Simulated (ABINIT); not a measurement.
Runs of ABINIT 10.8.3 (patched build) on NdSb. It takes space group Fm-3m (No. 225, cubic). Conventional cell: a = 6.338 Å, b = 6.338 Å, c = 6.338 Å, α = 90.00°, β = 90.00°, γ = 90.00°. Nd (site symmetry m-3m) is surrounded by 6 Sb at 3.17 Å. Sb (site symmetry m-3m) is surrounded by 6 Nd at 3.17 Å. 

```csv
level,potentials or basis,k mesh,mesh quality,gap on the mesh (eV),pressure (GPa),moment (μB)
LDA,JTH PAW LDA v2.0,4 × 4 × 4,coarse,none,-2.5,3.11
PBE,JTH PAW PBE v2.0,3 × 3 × 3,coarse,none,2.8,3.22
PBE,JTH PAW PBE v2.0,6 × 6 × 6,not flagged,none,(b),3.07
LDA,JTH PAW LDA v2.0,6 × 6 × 6,not flagged,none,-2.9,3.11
PBEsol,JTH PAW PBE v2.0,4 × 4 × 4,coarse,none,-0.6,3.09
PBEsol,JTH PAW PBE v2.0,3 × 3 × 3,coarse,none,(a),3.22
LDA,JTH PAW LDA v2.0,3 × 3 × 3,coarse,none,-2.5,3.22
PBE,JTH PAW PBE v2.0,4 × 4 × 4,coarse,none,2.2,3.09
```

Alike in all rows: task single point; spin collinear, ferromagnetic start; cell as given; cutoff (eV) 680; smearing fermi-dirac 0.05 eV.

**Question.** Fill in the values left out.

**Answer.** (a) -0.2; (b) 2.1.

Caveats: some runs use coarse meshes; the magnetic or orbital state may not be the lowest; spin-orbit coupling is left out, which moves the levels of the heavy elements; without U or exact exchange the f levels are misplaced, which can close gaps and shift moments and volumes; the PAW data sets were made with another functional, which shifts forces and pressure a little (some runs).

A k mesh can miss the band edges, and the runs leave out spin-orbit coupling on Nd, Sb.

A gap of «none» marks a metal or a gap under the smearing width.

Wall time of the runs with 2 atoms in the input: LDA single point (3 runs), 46 s to 2.4 min each; PBE single point (3 runs), 50 s to 2.4 min each; PBEsol single point (2 runs), 69 to 94 s each. They ran on one thread of Arm Neoverse V1. Launch command: `abinit run.abi > log 2>&1`. Each time covers all that its run computed. The hosts were shared with other jobs, which can slow a run.
